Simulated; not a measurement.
## Structure search for SnO2

The calculation used DFT PBE, scalar-relativistic, plane waves, PAW. Settings: cutoff 420 eV, Γ-centred meshes spaced at most about 0.3 Å⁻¹, and about 0.25 Å⁻¹ or finer for metals (2π included), Gaussian smearing. No spin polarisation.

The zero of energy is the elements' standard structures at the same level (O₂ as a molecule); no fitted shifts are applied. The references include grey tin.

Temperature and zero-point effects are left out. Larger cells and other orderings weren't all tried, so the list isn't exhaustive. No dispersion correction is applied, so the spacing and binding between layers, chains or molecules are poorly described (R-3m, P-3m1, P4/mmm), and this can change margins and order among such cells. Kohn–Sham gaps at this level usually fall short of measured ones. The zero gap of Fm-3m, P4_2/mmc may come from the functional, which often closes small gaps.

Invented guesses and database cells were relaxed alike, and ends that match in structure were merged. ΔE counts from the first row. Coordination counts O atoms around Sn (those within 1.25 times the shortest such distance or 1.15 times the sum of covalent radii; the shortest distance is added where it is long for a bond). The ends were matched against large subsets of the Crystallography Open Database and the Materials Project, so a missing match doesn't prove that a structure is unreported.

| # | reached from | type and space group | atoms | Å³/atom | coordination | ΔE (meV/atom) | gap on mesh (eV) | in databases | checks |
| --- | --- | --- | --- | --- | --- | --- | --- | --- | --- |
| 1 | a measured cell (COD) | rutile, P4_2/mnm (No. 136) | 6 | 12.6 | Sn 6 | 0 | 0.68 | COD | - |
| 2 | a Materials Project cell | anatase, I4_1/amd (No. 141) | 6 | 14.2 | Sn 6 | 57 | 1.32 | Materials Project | - |
| 3 | V2H type (C2/m), changed on relaxing | cadmium chloride, R-3m (No. 166) | 3 | 14.9 | Sn 6 | 149 | 2.03 | matches a Materials Project cell | - |
| 4 | FeI2 type (P-3m1) | cadmium iodide, P-3m1 (No. 164) | 3 | 16.5 | Sn 6 | 153 | 2.30 | no match | - |
| 5 | 3-, 6-connected net, changed on relaxing | fluorite, Fm-3m (No. 225) | 3 | 11.3 | Sn 8 | 252 | 0.00 | matches a Materials Project cell | no imaginary mode at Γ (other wave vectors untested) |
| 6 | 4-connected net, bridging atoms on its edges, bridges bent | I-43m (No. 217) | 18 | 28.9 | Sn 4 | 343 | 2.35 | no match | - |
| 7 | 4-connected net, bridging atoms on its edges, bridges bent | Im-3m (No. 229) | 18 | 33.9 | Sn 4 | 395 | 1.78 | no match | - |
| 8 | 4-connected net, bridging atoms on its edges, bridges bent, changed on relaxing | P6_3/mmc (No. 194) | 12 | 29.5 | Sn 4 | 429 | 1.42 | no match | - |
| 9 | ordered vacancies on the anion sites of rhenium trioxide | P4_2/mmc (No. 131) | 6 | 20.4 | Sn 4 | 901 | 0.00 | no match | - |
| 10 | random cell | P4/mmm (No. 123) | 3 | 20.7 | Sn 8 from 2.6 Å | 1315 | 0.65 | no match | - |

The lowest: Space group P4_2/mnm (No. 136), tetragonal, a = 4.827 Å, c = 3.238 Å. Sn is surrounded by 6 O at 2.09 Å; O has 3 Sn at 2.09 Å. Its energy over the elements is −1.612 eV/atom. It is a structure that the Crystallography Open Database (COD) lists.

```xyz
6
Lattice="4.8272 0.0000 0.0000 0.0000 4.8272 0.0000 0.0000 0.0000 3.2382" Properties=species:S:1:pos:R:3 pbc="T T T"
Sn    2.4136    2.4136    1.6191
Sn    0.0000    0.0000    0.0000
O     0.9337    3.8935    1.6191
O     3.8935    0.9337    1.6191
O     1.4799    1.4799    0.0000
O     3.3473    3.3473    0.0000
```

The second: Space group I4_1/amd (No. 141), tetragonal, a = 4.052 Å, c = 10.363 Å. Sn is surrounded by 6 O at 2.09–2.10 Å; around O lie 3 Sn at 2.09–2.10 Å. Counting O atoms around Sn, the first and the second both have Sn 6. Cells relaxed within their symmetry can be saddle points. Some types were kept out of the candidates beforehand, so the set may lack a known form.

Rutile is the lowest of the computed cells, in line with cassiterite being the familiar form of SnO2. Octahedral coordination suits Sn(IV), and all four six-coordinate structures lie below the eight- and four-coordinate ones. Among these four, the energy rises as the octahedra share more edges, from rutile through anatase to the layered cells. Repulsion between neighbouring cations is a probable reason, though for the layered cells missing interlayer attraction may also contribute. The 4 meV/atom between the two layered forms doesn't settle their order.

Fluorite is the only cell denser than rutile, so compression should favour it relative to rutile, although eight oxygens crowd a small cation at ambient pressure. Its distortion towards the pyrite-type structure, a known high-pressure form of SnO2, lies at the zone boundary, so the Γ-point check doesn't rule it out.

Within the six-coordinate group the gap widens with volume, probably because more widely spaced Sn 5s orbitals give a narrower conduction band with a higher minimum.
